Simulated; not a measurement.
# Cd (P6_3/mmc): relaxation of cell and atoms with PBE

Aim: the relaxation of cell and atoms of Cd with PBE.

Program: an electronic-structure code. These are calculated values, not measurements. Logs are shortened: lines on timing, memory, paths and dates and some standing lists are left out, and cuts for length are marked.

## (1) The crystal as given

Symmetry: P6_3/mmc, No. 194, hexagonal system. The conventional cell has a = 2.979 Å, b = 2.979 Å, c = 5.618 Å, α = 90.00°, β = 90.00°, γ = 120.00°. Cd (site symmetry -6m2) is surrounded by 12 Cd at 2.98 to 3.29 Å.

## (2) Relaxation of cell and atoms, PBE, target pressure 30 GPa, at which the enthalpy is minimised

input.yaml reads:

```yaml
crystal:
  lattice:
    - [2.97887, 0.0, 0.0]
    - [-1.489435, 2.5797770946, 0.0]
    - [0.0, 0.0, 5.61765]
  atoms:
    - { symbol: Cd, position: [0.6666666667, 0.3333333333, 0.75] }
    - { symbol: Cd, position: [0.3333333333, 0.6666666667, 0.25] }
hamiltonian:
  xc: pbe
  pseudopotentials: { kind: paw }
kpoints:
  mp_grid: { grid: [10, 10, 5] }
scf:
  occupations: { method: fermi_dirac, width: 0.05 }
output:
  forces: true
  stress: true
  eigenvalues: true
relax:
  f_tol: 0.01
  max_steps: 40
  cell: { stress_tol: 0.05, p_target: 30.0 }
```

Potentials or basis: built-in PAW.

The run is started by

```bash
$ dft run input.yaml --threads 2 --pin off --max-ram 5632MiB --backend cpu --events-out ev --progress --plain --runs-dir out
```

The program printed:

```text
Warning: RAYON_NUM_THREADS=2 ignored (pool sized by the plan → 2); use --threads N
Engine: dft, aarch64-unknown-linux-gnu
Pseudopotentials: kind: paw
Pseudopotential: Cd, paw, valence charge 20, recommended cutoff 420 eV (normal), Cd.paw
Functional definition: PBE
  parameter kappa = 0.804
  parameter beta = 0.06672455060314922
  exchange = pbe_x(kappa = kappa, mu = beta*pi^2/3)
  correlation = pbe_c(beta = beta)
Crystal: 2 atoms, lattice volume = 43.171 Å³
Basis set: ecut = 420 eV, 835 PW (Γ), exchange–correlation on 40×40×80 points (8 copies of the dense FFT grid, shifted against one another)
Bands: 24, of which v1, the nominal top of the filled ones, is band 20 counted from 1 (19 counted from 0)
Symmetry: 24 space group operations
Space group: P63/mmc (ITA 194), of the structure as read, at distance tolerance 3.5e-5 Å
k-points: 42 of 500
Non-local potential: Cd, projectors of the file, l = 0: 3, l = 1: 2, l = 2: 2, l = 3: 1
PAW form: soft (Blöchl's): semilocal exchange-correlation on the pseudo side does not see the compensation charge
PAW one-centre angular grid: Cd, 590 points (default); XC on 64 Gauss nodes
Initial density: superposition of atomic densities (neutral atoms: chi_scale 0, normalization atom), corrected by the library's trained network
Initial wavefunctions: pseudopotential atomic-orbital guess
Functional: x = pbe(κ = 0.804, μ = 0.2195149727645171), c = pbe(β = 0.06672455060314922)
SCF iter   1: F=—  HF=-16508.899097 eV  |F-HF|=—  |Δ(HF+E_count)|=         —  Δρ=6.82e-4  dr2=1.56e-4  ethr=1.77e-3  ⟨swp⟩=5.9  Hψ=3951  notcnv=0
preconditioner: auto → Resta (q_TF=auto, 2.694 Å⁻¹)  ε∞=5.3  [insulator: Δε(μ)=0.196 eV  Ē_g=13.285 eV  σ=0.050 eV  W_gap=0.52  n_scr=22 (ndim 8)  ℏωp=27.7 eV  f_vac=0.000  D(μ)=0.25/eV (n_scr^D=0)  ε∞_Penn≈5.3]
SCF iter   2: F=—  HF=-16508.899653 eV  |F-HF|=—  |Δ(HF+E_count)|=   5.55e-4  Δρ=4.17e-4  dr2=6.16e-5  ethr=3.89e-7  ⟨swp⟩=2.5  Hψ=2251  notcnv=0
SCF iter   3: F=—  HF=-16508.899719 eV  |F-HF|=—  |Δ(HF+E_count)|=   6.65e-5  Δρ=4.97e-5  dr2=1.21e-6  ethr=1.54e-7  ⟨swp⟩=2.2  Hψ=1476  notcnv=0
SCF iter   4: F=—  HF=-16508.899719 eV  |F-HF|=—  |Δ(HF+E_count)|=   3.42e-8  Δρ=3.26e-5  dr2=2.44e-7  ethr=3.03e-9  ⟨swp⟩=2.1  Hψ=1633  notcnv=0
iter 5 did not close the SCF: its close was put off for the readings that it lacked (scf_convergence_deferred on its scf_iter line)
SCF iter   5: F=-16508.899719 eV  HF=-16508.899719 eV  |F-HF|=1.65e-8  |Δ(HF+E_count)|=   4.87e-8  Δρ=8.01e-6  dr2=1.14e-8  ethr=6.09e-10  ⟨swp⟩=2.1  Hψ=1635  notcnv=0
SCF iter   6: F=-16508.899719 eV  HF=-16508.899719 eV  |F-HF|=3.27e-11  |Δ(HF+E_count)|=   1.98e-8  Δρ=1.19e-6  dr2=5.37e-10  ethr=2.85e-11  ⟨swp⟩=2.0  Hψ=3028  notcnv=0
SCF 1 converged in 6 iterations: F = -16508.899719 eV  dr2 = 5.37e-10
relax step   1: F+E_penalty+E_count = -16508.89971893 eV  Δ(F+E_penalty+E_count) = +0.000e0 eV  max|allowed force component| = 8.789e-17 eV/Å  Δτ_max = 0.0000 Å  P = +2.866 GPa  Ω = 43.171 Å³  (6 SCF iters, dr2 threshold 1.00e-7 eV, accepted)
Crystal: 2 atoms, lattice volume = 37.621 Å³
Basis set: ecut = 420 eV, 737 PW (Γ), exchange–correlation on 40×40×80 points (8 copies of the dense FFT grid, shifted against one another)
Initial density: handed on by an earlier stage of this run
Initial wavefunctions: those handed on with the density
iter 1 solved again at ethr=5.03e-5 eV; its pass at ethr=3.10e-3 eV (dr2=2.01e-2 eV) is discarded
SCF iter   1: F=—  HF=-16508.629988 eV  |F-HF|=—  |Δ(HF+E_count)|=         —  Δρ=7.36e-3  dr2=2.12e-2  ethr=5.03e-5  ⟨swp⟩=1.0  Hψ=5086  notcnv=0
preconditioner: auto → none  [insulator: Δε(μ)=0.177 eV  Ē_g=14.108 eV  σ=0.050 eV  W_gap=0.70  n_scr=10 (ndim 8)  ℏωp=29.7 eV  f_vac=0.000  D(μ)=0.32/eV (n_scr^D=2)  ε∞_Penn≈5.4]
SCF iter   2: F=—  HF=-16508.623324 eV  |F-HF|=—  |Δ(HF+E_count)|=   6.66e-3  Δρ=2.87e-3  dr2=1.30e-3  ethr=5.03e-5  ⟨swp⟩=2.0  Hψ=1680  notcnv=0
SCF iter   3: F=—  HF=-16508.622745 eV  |F-HF|=—  |Δ(HF+E_count)|=   5.78e-4  Δρ=8.78e-4  dr2=1.94e-4  ethr=3.26e-6  ⟨swp⟩=2.0  Hψ=1719  notcnv=0
SCF iter   4: F=—  HF=-16508.622702 eV  |F-HF|=—  |Δ(HF+E_count)|=   4.35e-5  Δρ=1.71e-4  dr2=5.29e-6  ethr=4.86e-7  ⟨swp⟩=2.1  Hψ=1617  notcnv=0
SCF iter   5: F=-16508.622701 eV  HF=-16508.622701 eV  |F-HF|=7.91e-9  |Δ(HF+E_count)|=   5.38e-7  Δρ=1.29e-5  dr2=3.14e-8  ethr=5.00e-10  ⟨swp⟩=2.8  Hψ=4259  notcnv=0
SCF 2 converged in 5 iterations: F = -16508.622701 eV  dr2 = 3.14e-8
relax step   2: F+E_penalty+E_count = -16508.62270122 eV  Δ(F+E_penalty+E_count) = +2.770e-1 eV  max|allowed force component| = 1.850e-17 eV/Å  Δτ_max = 0.0000 Å  P = +15.165 GPa  Ω = 37.621 Å³  energy of the carried Pulay correction = +2.498e-3 eV  (5 SCF iters, dr2 threshold 2.00e-7 eV, accepted)
Crystal: 2 atoms, lattice volume = 34.021 Å³
Basis set: ecut = 420 eV, 677 PW (Γ), exchange–correlation on 40×40×80 points (8 copies of the dense FFT grid, shifted against one another)
iter 1 solved again at ethr=3.12e-5 eV; its pass at ethr=3.10e-3 eV (dr2=1.25e-2 eV) is discarded
[... 67 lines left out ...]
Crystal: 2 atoms, lattice volume = 33.656 Å³
iter 1 solved again at ethr=1.24e-10 eV; its pass at ethr=3.10e-3 eV (dr2=4.97e-8 eV) is discarded
SCF iter   1: F=—  HF=-16508.121599 eV  |F-HF|=—  |Δ(HF+E_count)|=         —  Δρ=1.64e-5  dr2=9.50e-8  ethr=1.24e-10  ⟨swp⟩=2.5  Hψ=4898  notcnv=0
preconditioner: auto → none  [insulator: Δε(μ)=0.164 eV  Ē_g=14.894 eV  σ=0.050 eV  W_gap=0.59  n_scr=10 (ndim 8)  ℏωp=31.4 eV  f_vac=0.000  D(μ)=0.34/eV (n_scr^D=2)  ε∞_Penn≈5.4]
SCF iter   2: F=-16508.121609 eV  HF=-16508.121609 eV  |F-HF|=5.54e-9  |Δ(HF+E_count)|=   9.66e-6  Δρ=6.58e-6  dr2=5.74e-9  ethr=1.86e-11  ⟨swp⟩=2.0  Hψ=3688  notcnv=0
SCF 10 converged in 2 iterations: F = -16508.121609 eV  dr2 = 5.74e-9
relax step  10: F+E_penalty+E_count = -16508.12160864 eV  Δ(F+E_penalty+E_count) = +1.549e-3 eV  max|allowed force component| = 2.776e-16 eV/Å  Δτ_max = 0.0000 Å  P = +29.997 GPa  Ω = 33.656 Å³  energy of the carried Pulay correction = +4.791e-6 eV  (2 SCF iters, dr2 threshold 7.44e-9 eV, accepted)
iter 1 solved again at ethr=5.65e-10 eV; its pass at ethr=3.10e-3 eV (dr2=2.26e-7 eV) is discarded
SCF iter   1: F=—  HF=-16508.121592 eV  |F-HF|=—  |Δ(HF+E_count)|=         —  Δρ=7.23e-6  dr2=6.64e-9  ethr=5.65e-10  ⟨swp⟩=3.9  Hψ=6773  notcnv=0
SCF iter   2: F=—  HF=-16508.121602 eV  |F-HF|=—  |Δ(HF+E_count)|=   9.68e-6  Δρ=1.93e-6  dr2=1.16e-9  ethr=1.66e-11  ⟨swp⟩=2.0  Hψ=1846  notcnv=0
SCF iter   3: F=—  HF=-16508.121602 eV  |F-HF|=—  |Δ(HF+E_count)|=  4.66e-10  Δρ=9.96e-7  dr2=1.32e-10  ethr=2.91e-12  ⟨swp⟩=2.0  Hψ=1347  notcnv=0
SCF iter   4: F=-16508.121602 eV  HF=-16508.121602 eV  |F-HF|=0.00e0  |Δ(HF+E_count)|=  8.00e-11  Δρ=7.92e-8  dr2=6.64e-13  ethr=1.00e-12  ⟨swp⟩=5.1  Hψ=3894  notcnv=0
SCF 11 converged in 4 iterations: F = -16508.121602 eV  dr2 = 6.64e-13
relax step  11: F+E_penalty+E_count = -16508.12160161 eV  Δ(F+E_penalty+E_count) = +7.029e-6 eV  max|allowed force component| = 2.961e-16 eV/Å  Δτ_max = 0.0000 Å  P = +29.997 GPa  Ω = 33.656 Å³  stress off target by 3.62e-3 GPa  SCF on the basis re-selected at this cell (its energy is not comparable with the rows above)  (4 SCF iters)
basis re-selected at this cell: Δ(F+E_penalty+E_count) = +7.029e-6 eV, ΔP = +0.000 GPa vs the last step (what re-selecting the basis moved, of the pressure what is left beyond the Pulay correction that the steps carried, after the strain that the cell walked since its last selection, with what the two solves' SCF thresholds leave and, on support functions, any second-order correction that the steps lacked; it is no measure of the basis error at this ecutwfc). This SCF's stress stands 3.62e-3 GPa from its target on what of the cell is left free (relax.cell.stress_tol is 5.00e-2 GPa) and its largest allowed force component is 2.96e-16 eV/Å (relax.f_tol is 1.00e-2 eV/Å): within both
SCF converged after 4 iterations
Free energy (F): -16508.121602 eV
Harris-Foulkes:  -16508.121602 eV  (|F-HF|=0.00e0)
Internal energy: -16508.118761 eV  (E = F + TS)
E sigma→0 (E₀):  -16508.120181 eV
Entropy (-TS):   -0.002841 eV (-1.421 meV/atom)
Fermi energy:    20.611564 eV
--- Per-component energies (eV) ---
  E_band       = -599.897994
  E_kinetic    = 1015.907046
  E_local      = -4996.276121  (includes V_loc(G=0)·N_el)
  E_nonlocal   = 63.301519
  E_hartree    = 2419.990527
  E_xc         = -358.351890
  E_vxc        = -450.041827  (∫ρ·V_xc dr)
  E_paw        = -8162.163147  (= ΣΔE_a)
  E_vpaw       = -1072.769644  (= ΣTr[D̂ρ^β])
  E_aug_tail   = 0.000025  (compensation charges beyond the density's cutoff)
  E_ewald      = -6490.526718
  E_smearing   = -0.002841  (= −TS)
  E_closure    = -0.000000  (closes the sum)
  Σ components = -16508.121602   (vs F -16508.121602, Δ=0.00e0)
--- Forces (eV/Å), atoms counted from 1 ---
  atom   1  Cd     0.00000000     0.00000000     0.00000000
  atom   2  Cd    -0.00000000    -0.00000000    -0.00000000
  max |Σ_I F_I| component: 1.85e-17 eV/Å
--- Stress (GPa, compression-positive) ---
       29.996383       0.000000       0.000000
       -0.000000      29.996383       0.000000
        0.000000       0.000000      29.997445
  P = ⅓ Tr σ = 29.9967 GPa (299.967 kbar)
--- Band table (eV; the first three rows and the last of 42) ---
  k-point 0: bands = ["-83.6097", "-83.6009", "-44.7058", "-44.6170", "-44.6170", "-44.6110", "-44.6036", "-44.6036", "8.9952", "9.0936", "9.8838", "10.0724", "10.0724", "10.2199", "10.2199", "10.6154", "10.6154", "11.3037", "11.3037", "16.3328", "18.7882", "33.5057", "34.2730", "35.3717"]
  k-point 1: bands = ["-83.6089", "-83.6017", "-44.6968", "-44.6201", "-44.6157", "-44.6157", "-44.6049", "-44.6049", "9.0613", "9.3272", "9.9202", "10.0411", "10.0411", "10.1763", "10.1763", "10.7281", "10.7281", "11.2696", "11.2696", "14.4588", "21.1561", "32.3052", "33.7010", "34.8925"]
  k-point 2: bands = ["-83.6067", "-83.6039", "-44.6732", "-44.6438", "-44.6124", "-44.6124", "-44.6082", "-44.6082", "9.2327", "9.4194", "10.0291", "10.0291", "10.0872", "10.0872", "10.6569", "10.9521", "10.9521", "11.1528", "11.1528", "12.2705", "24.8010", "28.7283", "33.6556", "34.1080"]
  k-point 41: bands = ["-83.5959", "-83.5956", "-44.6945", "-44.6944", "-44.6747", "-44.6688", "-44.6347", "-44.6317", "9.4720", "9.5182", "9.8255", "9.9211", "10.1905", "10.3877", "10.6042", "10.6963", "11.2959", "11.3991", "18.9590", "20.1807", "22.0430", "22.1258", "23.2959", "23.5937"]
--- Relaxed structure (9 steps of the walk, 8 accepted, 2 SCFs on fresh bases) ---
  F+E_penalty+E_count = -16508.12160161 eV   max|allowed force component| = 2.961e-16 eV/Å   (the final SCF, on the basis selected at the relaxed cell)
  cell:  # Å, volume = 33.6558 Å³
    - [2.8416325735215344, 0.0, 0.0]
    - [-1.4208162867607672, 2.4609259968910004, -9.03867980103728e-18]
    - [0.0, -1.968237476441815e-17, 4.81275837772485]
  atoms:
    - { symbol: Cd, position: [0.6666666666666667, 0.33333333333333337, 0.75] }
    - { symbol: Cd, position: [0.33333333333333337, 0.6666666666666667, 0.25] }
```

It took 11 s on 2 threads of Arm Neoverse V1, shared host; peak memory 0.33 GiB.

What came out:

| Quantity | Value |
| --- | --- |
| Free energy | -16508.1216 eV |
| Relaxed volume | 16.83 Å³/atom |
| Relaxed cell | a = 2.842 Å, b = 2.842 Å, c = 4.813 Å, α = 90.00°, β = 90.00°, γ = 120.00° |
| Space group after relaxing (to 0.05 Å) | P6_3/mmc (No. 194) |
| Energy change on relaxing (the enthalpy is what falls) | +389.1 meV/atom |
| Ionic steps | 10 |
| Pressure after relaxing | 30.0 GPa |
| Band gap on the k mesh | none (metal or under the smearing width) |

Step by step:
```
step  energy change (eV)  largest force (eV/Å)  volume (Å³)
   1              0.0000                0.0000        43.17
   2              0.2770                0.0000        37.62
   3              0.7366                0.0000        34.02
   4              0.7898                0.0000        33.61
   5              0.7731                0.0000        33.67
   6              0.7725                0.0000        33.67
   7              0.7732                0.0000        33.66
   8              0.7766                0.0000        33.66
   9              0.7781                0.0000        33.66
  10              0.7781                0.0000        33.66
```

Final structure:
```xyz
2
Lattice="2.8416 0.0000 0.0000 -1.4208 2.4609 0.0000 0.0000 0.0000 4.8128" Properties=species:S:1:pos:R:3 pbc="T T T"
Cd    1.4208    0.8203    3.6096
Cd    0.0000    1.6406    1.2032
```

Caveat: the volume moved by over 15 %; the plane-wave basis is chosen anew once the cell has moved, so the energies of steps on either side of that aren't comparable.
